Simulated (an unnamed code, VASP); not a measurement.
**Two plane-wave programs on BiSe**

```
CELL_PARAMETERS angstrom
0.00000 2.95452 2.95452
2.95452 0.00000 2.95452
2.95452 2.95452 0.00000
ATOMIC_POSITIONS crystal
Bi 0.00000 0.00000 0.00000
Se 0.50000 0.50000 0.50000
```

Change from the starting cell: functional lda, volume scaled by 0.96, PAW files.

Alike in both runs: task electric field gradients; functional LDA; k mesh 7 × 7 × 7; occupations fermi-dirac, width 0.02 eV; no spin polarisation.

```csv
,VASP,unnamed code
version,VASP 6.6.1,unnamed code
potentials or method,"VASP PAW LDA potentials, release 64 (Bi_d, Se)","PAW with the unnamed code's default frozen-core files, scalar-relativistic"
plane-wave cutoff (eV),520,420
valence electrons in the cell,21,31
```

The unnamed code gave:

- pressure (GPa): 4.2
- Vzz of the field gradient on the site that differs most (V/Å²): 0.0

Problem. Which values does VASP return?

Solution. Pressure (GPa): 4.4; Vzz of the field gradient on the site that differs most (V/Å²): 0.0.

The two sets of potentials don't hold the same shells in valence. The unnamed code warned: «gradients_without_spin_orbit».
